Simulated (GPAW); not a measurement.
**AlN: equation of state with LDA**

The system is AlN.

```
Al N
1.0
     3.11300    0.00000    0.00000
    -1.55650    2.69594    0.00000
     0.00000    0.00000    4.98100
Al N
2 2
Direct
  0.66667 0.33333 0.50000
  0.33333 0.66667 0.00000
  0.66667 0.33333 0.88000
  0.33333 0.66667 0.38000
```

| Item | Value |
| --- | --- |
| Program | GPAW 26.7.0 |
| Task | equation of state |
| Functional | LDA |
| Potentials or basis | HGH pseudopotentials |
| Cutoff | 1600 eV |
| Basis | pw |
| k mesh | 7 × 7 × 4 |
| Occupations | fermi-dirac, width 0.05 eV |
| Spin | no spin polarisation |
| Maxiter | 150 |
| Eos scales | [0.94, 0.96, 0.98, 1.0, 1.02, 1.04, 1.06] |

- Equilibrium volume: 10.07 Å³/atom (rough: see the caveat)
- Bulk modulus at fixed shape and positions: 204 GPa (rough)

Energy against volume, from the lowest point:
```csv
volume (Å³/atom),energy (meV/atom)
9.824,3.83
10.033,0.00
10.242,1.55
10.451,8.49
10.660,19.91
10.869,35.46
11.078,54.92
```

Wall time 4.7 min on 1 thread of Arm Neoverse V2 (shared host), peak memory 0.44 GiB.

Caveat: the cell was scaled at fixed shape and fractional positions, which overstates the stiffness of a crystal with free parameters, most of all of layers and chains; HGH potentials are hard and often keep d shells in the core, so these values are rough.
